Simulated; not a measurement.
**NaTaN2: an axial (c/a) deformation path**

An exercise on one series of results from a longer session: the logs are not shown, and one member is left open.

Method: DFT PBE, scalar-relativistic, plane waves, PAW.

### Starting point

The structure is trigonal, space group R-3m (No. 166). Conventional cell: a = 3.125 Å, b = 3.125 Å, c = 16.896 Å, α = 90.00°, β = 90.00°, γ = 120.00°. Na (site symmetry -3m) is surrounded by 6 N at 2.50 Å. Ta (site symmetry -3m) has 6 N at 2.11 Å as nearest neighbours. N (site symmetry 3m) has 3 Ta at 2.11 Å and 3 Na at 2.50 Å as nearest neighbours.

As a file:

```cif
data_structure
_symmetry_space_group_name_H-M 'P 1'
_symmetry_Int_Tables_number 1
_cell_length_a 5.9138
_cell_length_b 5.9138
_cell_length_c 5.9138
_cell_angle_alpha 30.637
_cell_angle_beta 30.637
_cell_angle_gamma 30.637
_cell_volume 47.62
loop_
_atom_site_label
_atom_site_type_symbol
_atom_site_fract_x
_atom_site_fract_y
_atom_site_fract_z
_atom_site_occupancy
Na1 Na 0.50000 0.50000 0.50000 1
Ta1 Ta 0.00000 0.00000 0.00000 1
N1 N 0.73118 0.73118 0.73118 1
N2 N 0.26882 0.26882 0.26882 1
```

It goes back to an entry of the Materials Project, which need not be the stable form.

No relaxation comes first: the listed cell is the starting point.

Set-up of the first run:

input.yaml reads:

```yaml
crystal:
  lattice:
    - [1.5623141876, 0.9020025168, 5.6319302551]
    - [-1.5623141876, 0.9020025168, 5.6319302551]
    - [0.0, -1.8040050336, 5.6319302551]
  atoms:
    - { symbol: Na, position: [0.5, 0.5, 0.5] }
    - { symbol: Ta, position: [0.0, 0.0, 0.0] }
    - { symbol: "N", position: [0.73117881, 0.73117881, 0.73117881] }
    - { symbol: "N", position: [0.26882119, 0.26882119, 0.26882119] }
basis:
  ecutwfc: 420
kpoints:
  mp_grid: { grid: [12, 12, 12] }
hamiltonian:
  xc: pbe
scf:
  occupations: { method: gaussian, width: 0.05 }
output:
  forces: true
  stress: true
  eigenvalues: true
```

Among the steps run: The undisturbed cell; At ρ = 0.850; At ρ = 1.200; Point ρ = 0.920; At ρ = 1.100; ρ = 0.960; ρ = 1.050; ρ = 0.800; ρ = 1.300.

One table of the session follows, with a row left open; its other results are not shown here.

It belongs to the step «The scan collected». The scan, with free energies counted from the undisturbed cell:

```
    ρ  ΔE (meV/atom)  pressure (GPa)  gap on the mesh (eV)
0.800          268.7            -5.5                  1.07
0.850          152.1            -3.4                  1.35
0.920           43.9            -0.4                  1.53
0.960           11.5             1.3                  1.45
1.000            0.0             3.1                  1.32
1.050              ?               ?                     ?
1.100           58.2             7.4                  0.86
1.200          228.1            11.6                  0.24
1.300          487.9            15.6                  0.00
```

**Question.** Estimate the row for ρ = 1.050.

Worked estimate for «ΔE (meV/atom)». A straight line through the neighbours (1.000, 0.0) and (1.100, 58.2) gives 0.0 + (58.2 − 0.0) × (1.050 − 1.000) / (1.100 − 1.000) = 29.1; a parabola fitted to 4 rows on both sides gives 15.0.

As computed: ΔE (meV/atom): 14.1; pressure (GPa): 5.2; gap on the mesh (eV): 1.12. In «ΔE (meV/atom)» the line misses by +15.0 and the parabola by +0.9.

Where the gap reads zero, the mesh chosen for the insulator is on the coarse side.

Timing: 9 of the runs behind this (PBE single point; inputs of 4 atoms) took 6.7 to 8.1 s of wall time each (median 7.1 s), on one thread (processor not recorded). The program was a development build.
